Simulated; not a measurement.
Input and command of a calculation (plane waves; scalar-relativistic PAW potentials unless the input names others):

```yaml
crystal:
  lattice:
    - [4.0560580778, 0.0, 0.0]
    - [-2.0280290389, 3.5126493346, 0.0]
    - [0.0, 0.0, 7.6637215908]
  atoms:
    - { symbol: Sc, position: [0.0, 0.0, 0.0021455475] }
    - { symbol: Sc, position: [0.0, 0.0, 0.5021455475] }
    - { symbol: Ge, position: [0.3333333333, 0.6666666667, 0.2976098968] }
    - { symbol: Ge, position: [0.6666666667, 0.3333333333, 0.7976098968] }
    - { symbol: Au, position: [0.3333333333, 0.6666666667, 0.6994445557] }
    - { symbol: Au, position: [0.6666666667, 0.3333333333, 0.1994445557] }
basis:
  ecutwfc: 420
kpoints:
  mp_grid: { grid: [15, 15, 8] }
hamiltonian:
  xc: pbesol
  hubbard: { sites: [{ species: Sc, l: d, u_eff: 6.0 }], double_counting: fll }
scf:
  occupations: { method: gaussian, width: 0.15 }
  lower_state_search: "off"
output:
  forces: true
  eigenvalues: true
  stress: true
```

```bash
dft run input.yaml --threads 1 --pin off --max-ram 2560MiB --backend cpu --events-out ev --progress --plain --runs-dir out
```

Abridged log:
```
Basis set: ecut = 420 eV, 2173 PW (Γ), exchange–correlation on 60×60×108 points (8 copies of the dense FFT grid, shifted against one another)
Bands: 53, of which v1, the nominal top of the filled ones, is band 44 counted from 1 (43 counted from 0)
Symmetry: 12 space group operations
k-points: 135 of 1800 (time reversal used)
SCF iter   1: F=—  HF=-38750.759751 eV  |F-HF|=—  |Δ(HF+E_count)|=         —  Δρ=1.92e-1  dr2=6.63e1  ethr=3.10e-3  ⟨swp⟩=5.8  Hψ=22096  notcnv=0
SCF iter   2: F=—  HF=-38739.581518 eV  |F-HF|=—  |Δ(HF+E_count)|=    1.12e1  Δρ=3.55e-2  dr2=1.47e0  ethr=3.10e-3  ⟨swp⟩=4.0  Hψ=18427  notcnv=0  defer=288
SCF iter   3: F=—  HF=-38739.449613 eV  |F-HF|=—  |Δ(HF+E_count)|=   1.32e-1  Δρ=2.01e-2  dr2=4.65e-1  ethr=1.67e-3  ⟨swp⟩=2.1  Hψ=9252  notcnv=0  defer=327
SCF iter   4: F=—  HF=-38739.423065 eV  |F-HF|=—  |Δ(HF+E_count)|=   2.65e-2  Δρ=3.46e-3  dr2=1.12e-2  ethr=5.29e-4  ⟨swp⟩=2.3  Hψ=13756  notcnv=0  defer=327
SCF iter   5: F=—  HF=-38739.424446 eV  |F-HF|=—  |Δ(HF+E_count)|=   1.38e-3  Δρ=1.86e-3  dr2=3.56e-3  ethr=1.28e-5  ⟨swp⟩=2.1  Hψ=12201  notcnv=0  defer=289
SCF iter   6: F=—  HF=-38739.422390 eV  |F-HF|=—  |Δ(HF+E_count)|=   2.06e-3  Δρ=8.32e-4  dr2=1.26e-3  ethr=4.04e-6  ⟨swp⟩=2.0  Hψ=10630  notcnv=0  defer=289
SCF iter   7: F=—  HF=-38739.422274 eV  |F-HF|=—  |Δ(HF+E_count)|=   1.16e-4  Δρ=2.44e-4  dr2=7.81e-5  ethr=1.44e-6  ⟨swp⟩=2.0  Hψ=9167  notcnv=0  defer=289
SCF iter   8: F=—  HF=-38739.422293 eV  |F-HF|=—  |Δ(HF+E_count)|=   1.93e-5  Δρ=1.31e-4  dr2=3.80e-5  ethr=8.87e-8  ⟨swp⟩=2.0  Hψ=11335  notcnv=0  defer=290
SCF iter   9: F=—  HF=-38739.422287 eV  |F-HF|=—  |Δ(HF+E_count)|=   6.04e-6  Δρ=3.22e-5  dr2=1.50e-6  ethr=4.32e-8  ⟨swp⟩=2.0  Hψ=9080  notcnv=0  defer=291
SCF iter  10: F=—  HF=-38739.422287 eV  |F-HF|=—  |Δ(HF+E_count)|=   1.30e-8  Δρ=1.65e-5  dr2=4.04e-7  ethr=1.71e-9  ⟨swp⟩=2.0  Hψ=11560  notcnv=0  defer=291
SCF iter  11: F=-38739.422287 eV  HF=-38739.422287 eV  |F-HF|=1.32e-9  |Δ(HF+E_count)|=   6.07e-8  Δρ=2.63e-6  dr2=5.80e-9  ethr=1.14e-10  ⟨swp⟩=10.4  Hψ=33656  notcnv=0
SCF 1 converged in 11 iterations: F = -38739.422287 eV  dr2 = 5.80e-9
SCF converged after 11 iterations
Free energy (F): -38739.422287 eV
Harris-Foulkes:  -38739.422287 eV  (|F-HF|=1.32e-9)
Internal energy: -38739.398515 eV  (E = F + TS)
E sigma→0 (E₀):  -38739.410401 eV
Entropy (-TS):   -0.023772 eV (-3.962 meV/atom)
Fermi energy:    15.689150 eV
--- Forces (eV/Å), atoms counted from 1 ---
  atom   1  Sc     0.00000000     0.00000000    -0.26390000
  atom   2  Sc     0.00000000     0.00000000    -0.26390000
  atom   3  Ge     0.00000000     0.00000000    -0.01380113
  atom   4  Ge     0.00000000     0.00000000    -0.01380113
  atom   5  Au     0.00000000     0.00000000     0.27766506
  atom   6  Au     0.00000000     0.00000000     0.27766506
--- Stress (GPa, compression-positive) ---
       18.542862       0.000000       0.000000
        0.000000      18.542862       0.000000
        0.000000       0.000000       3.378862
  P = ⅓ Tr σ = 13.4882 GPa (134.882 kbar)
Occupation matrices written to <dir>
```

Apart from outputs and empty bands, the input differs from a reference run on usual settings in hamiltonian.hubbard: not typed → {"sites": [{"species": "Sc", "l": "d", "u_eff": 6.0}], "double_counting": "fll"}; scf.lower_state_search: not typed → "off". The reference, at the same geometry (not necessarily relaxed), gave pressure 6.35 GPa, largest force 0.256 eV/Å, no gap on the mesh. This run converged in 11 SCF iterations (reference: 7) with an energy at zero smearing 1.4 eV/atom above the reference's (the Hamiltonian itself differs), pressure 13.49 GPa, largest force 0.278 eV/Å, no gap on the mesh.

The run took 120 s on 1 thread of Arm Neoverse V1 (shared host), peak memory 1.2 GiB.